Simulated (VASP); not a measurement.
# TiSe2 (P-3m1) in VASP: a series of runs, part 2 of 3

VASP 6.6.1.

### Step 3. Electric field gradients, LDA

The COD entry that gives the cell may itself be a prediction, so a difference from it is no test against experiment.

Contents of INCAR:

```
SYSTEM = TiSe2
PREC = Accurate ; ENCUT = 520
EDIFF = 1E-8 ; ISMEAR = 0
SIGMA = 0.05 ; LREAL = .False.
LASPH = .True. ; NELM = 100
ALGO = Normal ; ISIF = 2
LWAVE = .False. ; LCHARG = .False.
LEFG = .True.
```

Contents of KPOINTS:

```
regular mesh
0
Gamma
  9 9 5
  0 0 0
```

Contents of POSCAR:

```
TiSe2
3.536
    1.000000000000      0.000000000000      0.000000000000
   -0.500000000000      0.866025403790      0.000000000000
    0.000000000000      0.000000000000      1.697963800905
Se Ti
2 1
Direct
    0.6666666667      0.3333333333      0.7448000000
    0.3333333333      0.6666666667      0.2552000000
    0.0000000000      0.0000000000      0.0000000000
```

Potentials or basis: VASP PAW LDA potentials, release 64 (Se, Ti_sv).

The run is started by

```bash
> cat potpaw_LDA.64/Se/POTCAR potpaw_LDA.64/Ti_sv/POTCAR > POTCAR
> mpirun -np 1 vasp_std > vasp.out
```

OUTCAR:

```text
SYSTEM = TiSe2
   PREC = Accurate
   ENCUT = 520
   EDIFF = 1E-8
   ISMEAR = 0
   LREAL = .False.
   LASPH = .True.
   NELM = 100
   ISIF = 2

 ion  position               nearest neighbor table
   1  0.667  0.333  0.745-   3 2.55   3 2.55   3 2.55
   2  0.333  0.667  0.255-   3 2.55   3 2.55   3 2.55
   3  0.000  0.000  0.000-   1 2.55   2 2.55   1 2.55   2 2.55   1 2.55   2 2.55

  LATTYP: Found a hexagonal cell.
 ALAT       =     3.5360000000
 C/A-ratio  =     1.6979638009

  Lattice vectors:

 A1 = (   3.5360000000,   0.0000000000,   0.0000000000)
 A2 = (  -1.7680000000,   3.0622658278,   0.0000000000)
 A3 = (   0.0000000000,   0.0000000000,   6.0040000000)

Analysis of symmetry for initial positions (statically):
=====================================================================
 Subroutine PRICEL returns:
 Original cell was already a primitive cell.

 Routine SETGRP: Setting up the symmetry group for a
 hexagonal supercell.

 Subroutine GETGRP returns: Found 12 space group operations
 (whereof 12 operations were pure point group operations)
 out of a pool of 24 trial point group operations.

The static configuration has the point symmetry D_3d.

Analysis of symmetry for dynamics (positions and initial velocities):
=====================================================================
 Subroutine PRICEL returns:
 Original cell was already a primitive cell.

 Routine SETGRP: Setting up the symmetry group for a
 hexagonal supercell.

 Subroutine GETGRP returns: Found 12 space group operations
 (whereof 12 operations were pure point group operations)
[... 163 lines left out ...]
      1     -52.1533      2.00000
      2     -28.7701      2.00000
      3     -28.7572      2.00000
      4     -28.7572      2.00000
      5      -9.2186      2.00000
      6      -7.7890      2.00000
[... 433 lines left out ...]
      3     -28.7741      2.00000
      4     -28.7571      2.00000
      5      -8.3434      2.00000
      6      -7.6239      2.00000
[... 8 lines left out ...]
     15       6.4755      0.00000
     16       7.2309      0.00000

 [... further k-points ...]
[... 5 lines left out ...]
  --------------------------------------------------------------------------------------
  -------------------------------------------------------------------------------------
  Total       -2.0068202     -2.0068202     -1.5617874     -0.0000000      0.0000000      0.0000000
  in kB      -49.4564829    -49.4564829    -38.4890044     -0.0000000      0.0000000      0.0000000
  external PRESSURE =     -45.8006567 kB  Pullay stress =       0.0000000 kB

 VOLUME and BASIS-vectors are now :
 -----------------------------------------------------------------------------
  energy-cutoff  :      520.00
  volume of cell :       65.01
      direct lattice vectors                 reciprocal lattice vectors
     3.536000000  0.000000000  0.000000000     0.282805430  0.163277791  0.000000000
    -1.768000000  3.062265828  0.000000000     0.000000000  0.326555582  0.000000000
     0.000000000  0.000000000  6.004000000     0.000000000  0.000000000  0.166555630

 POSITION                                       TOTAL-FORCE (eV/Angst)
 -----------------------------------------------------------------------------------
      1.76800      1.02076      4.47178         0.000000     -0.000000      0.248115
     -0.00000      2.04151      1.53222        -0.000000      0.000000     -0.248115
      0.00000      0.00000      0.00000        -0.000000      0.000000      0.000000
 -----------------------------------------------------------------------------------
    total drift:                                0.000000     -0.000000     -0.000000

  FREE ENERGIE OF THE ION-ELECTRON SYSTEM (eV)
  ---------------------------------------------------
  free  energy   TOTEN  =       -20.2758896218 eV

  energy  without entropy=      -20.2746372394  energy(sigma->0) =      -20.27526343

 Electric field gradients (V/A^2)
---------------------------------------------------------------------
 ion       V_xx      V_yy      V_zz      V_xy      V_xz      V_yz
---------------------------------------------------------------------
   1      11.028    11.028   -22.056    -0.000     0.000    -0.000
   2      11.028    11.028   -22.056    -0.000     0.000    -0.000
   3      12.524    12.522   -25.046    -0.001     0.000    -0.000
---------------------------------------------------------------------

 Electric field gradients after diagonalization (V/A^2)
 (convention: |V_zz| > |V_xx| > |V_yy|)
----------------------------------------------------------------------
 ion       V_xx      V_yy      V_zz     asymmetry (V_yy - V_xx)/ V_zz
----------------------------------------------------------------------
   1      11.029    11.028   -22.056       0.000
   2      11.029    11.028   -22.056       0.000
   3      12.524    12.521   -25.046       0.000
----------------------------------------------------------------------

           NMR quadrupolar parameters

 Cq : quadrupolar parameter    Cq=e*Q*V_zz/h
 eta: asymmetry parameters     (V_yy - V_xx)/ V_zz
 Q  : nuclear electric quadrupole moment in mb (millibarn)
----------------------------------------------------------------------
 ion       Cq(MHz)       eta       Q (mb)
----------------------------------------------------------------------
   1      -0.053       0.000       1.000
   2      -0.053       0.000       1.000
   3      -0.061       0.000       1.000
----------------------------------------------------------------------
```

OSZICAR:

```text
N       E                     dE             d eps       ncg     rms          rms(c)
DAV:   1     0.196122146374E+03    0.19612E+03   -0.11706E+04  1600   0.146E+03
DAV:   2    -0.334058148602E+01   -0.19946E+03   -0.19784E+03  1768   0.365E+02
DAV:   3    -0.227785333915E+02   -0.19438E+02   -0.19213E+02  2472   0.102E+02
DAV:   4    -0.233529186893E+02   -0.57439E+00   -0.57419E+00  2016   0.178E+01
DAV:   5    -0.233768815585E+02   -0.23963E-01   -0.23962E-01  2480   0.301E+00    0.122E+01
DAV:   6    -0.221060536881E+02    0.12708E+01   -0.49136E+01  2176   0.493E+01    0.120E+01
DAV:   7    -0.206149550449E+02    0.14911E+01   -0.32597E+01  2256   0.369E+01    0.492E+00
DAV:   8    -0.203264194584E+02    0.28854E+00   -0.41749E+00  1984   0.148E+01    0.204E+00
DAV:   9    -0.202770248945E+02    0.49395E-01   -0.35885E-01  2000   0.454E+00    0.542E-01
DAV:  10    -0.202762578106E+02    0.76708E-03   -0.37553E-02  2096   0.150E+00    0.239E-01
DAV:  11    -0.202767199235E+02   -0.46211E-03   -0.19224E-02  2360   0.857E-01    0.209E-01
DAV:  12    -0.202758976579E+02    0.82227E-03   -0.49743E-03  2248   0.451E-01    0.399E-02
DAV:  13    -0.202758982818E+02   -0.62389E-06   -0.60205E-05  1760   0.621E-02    0.225E-02
DAV:  14    -0.202758898781E+02    0.84037E-05   -0.48795E-05  2432   0.433E-02    0.534E-03
DAV:  15    -0.202758896244E+02    0.25369E-06   -0.25435E-06  1944   0.945E-03    0.152E-03
DAV:  16    -0.202758896200E+02    0.44388E-08   -0.13576E-07  2136   0.235E-03    0.887E-04
DAV:  17    -0.202758896218E+02   -0.17840E-08   -0.15533E-08  1056   0.931E-04
   1 F= -.20275890E+02 E0= -.20275263E+02  d E =-.125238E-02
```

stdout:

```text
POSCAR found type information on POSCAR SeTi
 POSCAR found :  2 types and       3 ions
 scaLAPACK will be used
 LDA part: xc-table for (Slater(with rela. corr.)+CA(PZ))
 , standard interpolation
 POSCAR, INCAR and KPOINTS ok, starting setup
 FFT: planning ... GRIDC
 FFT: planning ... GRID_SOFT
 FFT: planning ... GRID
 WAVECAR not read
 entering main loop
ion   1

ion   2

ion   3
```

It took 46 s on 1 thread of Intel Xeon Platinum 8488C (Sapphire Rapids), shared host; peak memory 0.19 GiB.

What came out:

```yaml
Free_energy: -20.2759 eV
Pressure: -4.6 GPa
Largest_force: 0.248 eV/Å
Band_gap_on_the_k_mesh: none (metal or under the smearing width)
```

Forces in eV/Å, atoms in the order of the input:
```
Se   0.000  0.000  0.248
Se   0.000  0.000 -0.248
Ti   0.000  0.000  0.000
```

Stress tensor (GPa, compression positive):
```
-4.95  0.00  0.00
 0.00 -4.95  0.00
 0.00  0.00 -3.85
```

Levels at points of the mesh, in eV from the Fermi level:
```csv
k point,band 9,band 10,band 11,band 12,band 13,band 14,band 15,band 16
"(0.00, 0.00, 0.00)",-2.28,0.23,0.44,0.44,0.52,0.52,0.61,3.35
```

Electric field gradients, principal values (V/Å²):
```tsv
atom	Vxx	Vyy	Vzz
1 Se	11.028	11.029	-22.056
2 Se	11.028	11.029	-22.056
3 Ti	12.521	12.524	-25.046
```

### Step 4. Band structure, PBE

Contents of INCAR:

```
SYSTEM = TiSe2
PREC     = Accurate       ! precision mode
ENCUT    = 500            ! plane-wave cutoff, eV
EDIFF    = 1E-6           ! SCF threshold, eV
ISMEAR   = -1             ! smearing method
SIGMA    = 0.05           ! smearing width, eV
LREAL    = .FALSE.        ! projectors in reciprocal space
LASPH    = .TRUE.         ! aspherical terms in the spheres
NELM     = 80             ! most SCF steps
ALGO     = Fast           ! electronic algorithm
ISIF     = 2              ! what is computed and relaxed
LWAVE    = .FALSE.        ! write WAVECAR
LCHARG   = .FALSE.        ! write CHGCAR
LMAXMIX  = 4              ! l up to which the mixer works
GGA      = PE             ! functional
```

Contents of KPOINTS:

```
Automatic mesh
0
G
  9 9 5
  0 0 0
```

Contents of POSCAR:

```
TiSe2
1.0
    3.5360000000      0.0000000000      0.0000000000
   -1.7680000000      3.0622658278      0.0000000000
    0.0000000000      0.0000000000      6.0040000000
Se Ti
2 1
Direct
    0.6666666667      0.3333333333      0.7448000000
    0.3333333333      0.6666666667      0.2552000000
    0.0000000000      0.0000000000      0.0000000000
```

Contents of KPOINTS_OPT:

```
path GMKGALHA,LM,KH
15
line-mode
reciprocal
 0.0000000000  0.0000000000  0.0000000000  G
 0.5000000000  0.0000000000  0.0000000000  M

 0.5000000000  0.0000000000  0.0000000000  M
 0.3333333333  0.3333333333  0.0000000000  K

 0.3333333333  0.3333333333  0.0000000000  K
 0.0000000000  0.0000000000  0.0000000000  G

 0.0000000000  0.0000000000  0.0000000000  G
 0.0000000000  0.0000000000  0.5000000000  A

 0.0000000000  0.0000000000  0.5000000000  A
 0.5000000000  0.0000000000  0.5000000000  L

 0.5000000000  0.0000000000  0.5000000000  L
 0.3333333333  0.3333333333  0.5000000000  H

 0.3333333333  0.3333333333  0.5000000000  H
 0.0000000000  0.0000000000  0.5000000000  A

 0.5000000000  0.0000000000  0.5000000000  L
 0.5000000000  0.0000000000  0.0000000000  M

 0.3333333333  0.3333333333  0.0000000000  K
 0.3333333333  0.3333333333  0.5000000000  H
```

Potentials or basis: VASP PAW PBE potentials, release 64 (Se, Ti).

The run is started by

```bash
> cat potpaw_PBE.64/Se/POTCAR potpaw_PBE.64/Ti/POTCAR > POTCAR
> mpirun -np 1 vasp_std > vasp.out
```

Run time: 78 s. Hardware: 1 thread of Intel Xeon Platinum 8375C at 2.90GHz (Ice Lake), shared host; peak memory 0.23 GiB.

It converged, with:

```yaml
Free_energy: -18.0496 eV
Pressure: 1.0 GPa
Largest_force: 0.047 eV/Å
Band_gap_along_the_path: none (metal or under the smearing width)
```

Forces on the atoms (eV/Å):
```
Se   0.000  0.000 -0.047
Se   0.000  0.000  0.047
Ti   0.000  0.000  0.000
```

Stress tensor (GPa, compression positive):
```
0.54 0.00 0.00
0.00 0.54 0.00
0.00 0.00 1.92
```

Levels at the corners of the path, in eV from the Fermi level:
```
point  band 4  band 5  band 6  band 7  band 8  band 9  band 10  band 11  band 12
    Γ   -2.29   -2.29    0.23    0.43    0.43    0.52     0.52     0.63     3.28
    M   -3.73   -2.73   -2.67   -2.26   -1.35    0.09     1.30     1.69     3.16
    M   -3.73   -2.73   -2.67   -2.26   -1.35    0.09     1.30     1.69     3.16
    K   -3.91   -3.91   -2.55   -2.55   -2.35    1.08     1.58     1.58     2.53
    K   -3.91   -3.91   -2.55   -2.55   -2.35    1.08     1.58     1.58     2.53
    Γ   -2.29   -2.29    0.23    0.43    0.43    0.52     0.52     0.63     3.28
    Γ   -2.29   -2.29    0.23    0.43    0.43    0.52     0.52     0.63     3.28
    A   -2.54   -2.24   -2.24    0.30    0.30    0.42     0.42     1.20     3.60
    A   -2.54   -2.24   -2.24    0.30    0.30    0.42     0.42     1.20     3.60
    L   -4.52   -2.68   -2.47   -1.18   -0.95   -0.16     1.30     1.66     3.05
    L   -4.52   -2.68   -2.47   -1.18   -0.95   -0.16     1.30     1.66     3.05
    H   -4.24   -3.76   -3.10   -2.05   -2.05    1.09     1.23     1.23     3.35
    H   -4.24   -3.76   -3.10   -2.05   -2.05    1.09     1.23     1.23     3.35
    A   -2.54   -2.24   -2.24    0.30    0.30    0.42     0.42     1.20     3.60
    L   -4.52   -2.68   -2.47   -1.18   -0.95   -0.16     1.30     1.66     3.05
    M   -3.73   -2.73   -2.67   -2.26   -1.35    0.09     1.30     1.69     3.16
    K   -3.91   -3.91   -2.55   -2.55   -2.35    1.08     1.58     1.58     2.53
    H   -4.24   -3.76   -3.10   -2.05   -2.05    1.09     1.23     1.23     3.35
```

Caveat: this functional lacks dispersion, which binds the layers, so the pressure and a relaxed spacing across them are unreliable.

### Step 5. Band structure, PBE

POSCAR is that of step 4.

Contents of INCAR.step1:

```
SYSTEM = TiSe2
PREC = Accurate
ENCUT = 520
EDIFF = 1E-6
ISMEAR = -1
SIGMA = 0.05
LREAL = .False.
LASPH = .True.
NELM = 60
ALGO = Normal
ISIF = 2
LWAVE = .False.
LCHARG = .True.
LMAXMIX = 4
GGA = PE
NBANDS = 18
```

Contents of KPOINTS.step1:

```
Automatic mesh
0
Gamma
  9 9 5
  0 0 0
```

Contents of INCAR.step2:

```
SYSTEM = TiSe2
PREC = Accurate
ENCUT = 520
EDIFF = 1E-6
ISMEAR = 0
SIGMA = 0.05
LREAL = .False.
LASPH = .True.
NELM = 60
ALGO = Normal
ISIF = 2
LWAVE = .False.
LCHARG = .False.
LMAXMIX = 4
GGA = PE
NBANDS = 18
ICHARG = 11
```

Contents of KPOINTS.step2:

```
path GMKGALHA,LM,KH
10
line-mode
reciprocal
 0.0000000000  0.0000000000  0.0000000000  G
 0.5000000000  0.0000000000  0.0000000000  M

 0.5000000000  0.0000000000  0.0000000000  M
 0.3333333333  0.3333333333  0.0000000000  K

 0.3333333333  0.3333333333  0.0000000000  K
 0.0000000000  0.0000000000  0.0000000000  G

 0.0000000000  0.0000000000  0.0000000000  G
 0.0000000000  0.0000000000  0.5000000000  A

 0.0000000000  0.0000000000  0.5000000000  A
 0.5000000000  0.0000000000  0.5000000000  L

 0.5000000000  0.0000000000  0.5000000000  L
 0.3333333333  0.3333333333  0.5000000000  H

 0.3333333333  0.3333333333  0.5000000000  H
 0.0000000000  0.0000000000  0.5000000000  A

 0.5000000000  0.0000000000  0.5000000000  L
 0.5000000000  0.0000000000  0.0000000000  M

 0.3333333333  0.3333333333  0.0000000000  K
 0.3333333333  0.3333333333  0.5000000000  H
```

Potentials or basis: VASP PAW PBE potentials, release 64 (Se, Ti_pv).

The run is started by

```bash
> cat potpaw_PBE.64/Se/POTCAR potpaw_PBE.64/Ti_pv/POTCAR > POTCAR
> cp INCAR.step1 INCAR
> cp KPOINTS.step1 KPOINTS
> mpirun -np 1 vasp_std > vasp.out
> cp INCAR.step2 INCAR
> cp KPOINTS.step2 KPOINTS
> mpirun -np 1 vasp_std > vasp.out
```

Wall time 93 s (1 thread of Intel Xeon Platinum 8375C at 2.90GHz (Ice Lake), shared host); peak memory 0.25 GiB.

It converged, with:

| Item | Value |
| --- | --- |
| Band gap along the path | none (metal or under the smearing width) |

Levels at the corners of the path, in eV from the Fermi level:
```
point  band 7  band 8  band 9  band 10  band 11  band 12  band 13  band 14  band 15  band 16
    Γ   -2.31   -2.31    0.19     0.45     0.45     0.49     0.49     0.65     3.31     3.31
    M   -3.76   -2.76   -2.70    -2.28    -1.38     0.09     1.34     1.73     3.19     3.63
    M   -3.76   -2.76   -2.70    -2.28    -1.38     0.09     1.34     1.73     3.19     3.63
    K   -3.95   -3.95   -2.57    -2.57    -2.37     1.10     1.62     1.62     2.56     2.56
    K   -3.95   -3.95   -2.57    -2.57    -2.37     1.10     1.62     1.62     2.56     2.56
    Γ   -2.31   -2.31    0.19     0.45     0.45     0.49     0.49     0.65     3.31     3.31
    Γ   -2.31   -2.31    0.19     0.45     0.45     0.49     0.49     0.65     3.31     3.31
    A   -2.57   -2.26   -2.26     0.27     0.27     0.44     0.44     1.22     3.63     3.63
    A   -2.57   -2.26   -2.26     0.27     0.27     0.44     0.44     1.22     3.63     3.63
    L   -4.55   -2.70   -2.49    -1.20    -0.98    -0.16     1.33     1.70     3.08     3.85
    L   -4.55   -2.70   -2.49    -1.20    -0.98    -0.16     1.33     1.70     3.08     3.85
    H   -4.27   -3.80   -3.12    -2.07    -2.07     1.10     1.25     1.25     3.39     3.39
    H   -4.27   -3.80   -3.12    -2.07    -2.07     1.10     1.25     1.25     3.39     3.39
    A   -2.57   -2.26   -2.26     0.27     0.27     0.44     0.44     1.22     3.63     3.63
    L   -4.55   -2.70   -2.49    -1.20    -0.98    -0.16     1.33     1.70     3.08     3.85
    M   -3.76   -2.76   -2.70    -2.28    -1.38     0.09     1.34     1.73     3.19     3.63
    K   -3.95   -3.95   -2.57    -2.57    -2.37     1.10     1.62     1.62     2.56     2.56
    H   -4.27   -3.80   -3.12    -2.07    -2.07     1.10     1.25     1.25     3.39     3.39
```

Caveat: the log is that of the step along the path at fixed density, whose energy, stress, charges and moments have no meaning; this functional lacks dispersion, which binds the layers, so the pressure and a relaxed spacing across them are unreliable.

### Step 6. Band structure, PBE

Contents of INCAR:

```
SYSTEM = TiSe2
ALGO = Normal
EDIFF = 1E-7
ENCUT = 600
GGA = PE
ISIF = 2
ISMEAR = -1
LASPH = .True.
LCHARG = .False.
LMAXMIX = 4
LREAL = .False.
LWAVE = .False.
NBANDS = 19
NELM = 60
PREC = Accurate
SIGMA = 0.05
```

Contents of KPOINTS:

```
k-points
0
Gamma
  9 9 5
  0 0 0
```

POSCAR is that of step 5.

Changes to KPOINTS_OPT since step 4:

```diff
@@ -1,3 +1,3 @@
 path GMKGALHA,LM,KH
-15
+20
 line-mode
```

Potentials or basis: VASP PAW PBE potentials, release 64 (Se_GW, Ti_sv_GW).

The run is started by

```bash
> cat potpaw_PBE.64/Se_GW/POTCAR potpaw_PBE.64/Ti_sv_GW/POTCAR > POTCAR
> mpirun -np 1 vasp_std > vasp.out
```

Run time: 3.1 min. Hardware: 1 thread of Intel Xeon Platinum 8375C at 2.90GHz (Ice Lake), shared host; peak memory 0.27 GiB.

Results (log left out):

| Property | Result |
| --- | --- |
| Free energy | -20.4135 eV |
| Pressure | 1.2 GPa |
| Largest force | 0.079 eV/Å |
| Band gap along the path | none (metal or under the smearing width) |

Forces on the atoms (eV/Å):
```
Se   0.000  0.000 -0.079
Se   0.000  0.000  0.079
Ti   0.000  0.000  0.000
```

Stress tensor (GPa, compression positive):
```
0.76 0.00 0.00
0.00 0.76 0.00
0.00 0.00 1.96
```

Levels at the corners of the path, in eV from the Fermi level:
| point | band 10 | band 11 | band 12 | band 13 | band 14 | band 15 |
| --- | --- | --- | --- | --- | --- | --- |
| Γ | 0.18 | 0.46 | 0.46 | 0.47 | 0.47 | 0.65 |
| M | -2.71 | -2.29 | -1.39 | 0.10 | 1.35 | 1.74 |
| M | -2.71 | -2.29 | -1.39 | 0.10 | 1.35 | 1.74 |
| K | -2.58 | -2.58 | -2.38 | 1.10 | 1.63 | 1.63 |
| K | -2.58 | -2.58 | -2.38 | 1.10 | 1.63 | 1.63 |
| Γ | 0.18 | 0.46 | 0.46 | 0.47 | 0.47 | 0.65 |
| Γ | 0.18 | 0.46 | 0.46 | 0.47 | 0.47 | 0.65 |
| A | -2.26 | 0.25 | 0.25 | 0.44 | 0.44 | 1.22 |
| A | -2.26 | 0.25 | 0.25 | 0.44 | 0.44 | 1.22 |
| L | -2.50 | -1.21 | -0.99 | -0.16 | 1.35 | 1.71 |
| L | -2.50 | -1.21 | -0.99 | -0.16 | 1.35 | 1.71 |
| H | -3.13 | -2.08 | -2.08 | 1.11 | 1.26 | 1.26 |
| H | -3.13 | -2.08 | -2.08 | 1.11 | 1.26 | 1.26 |
| A | -2.26 | 0.25 | 0.25 | 0.44 | 0.44 | 1.22 |
| L | -2.50 | -1.21 | -0.99 | -0.16 | 1.35 | 1.71 |
| M | -2.71 | -2.29 | -1.39 | 0.10 | 1.35 | 1.74 |
| K | -2.58 | -2.58 | -2.38 | 1.10 | 1.63 | 1.63 |
| H | -3.13 | -2.08 | -2.08 | 1.11 | 1.26 | 1.26 |

Caveat: this functional lacks dispersion, which binds the layers, so the pressure and a relaxed spacing across them are unreliable.

(Continued in part 3 of 3.)
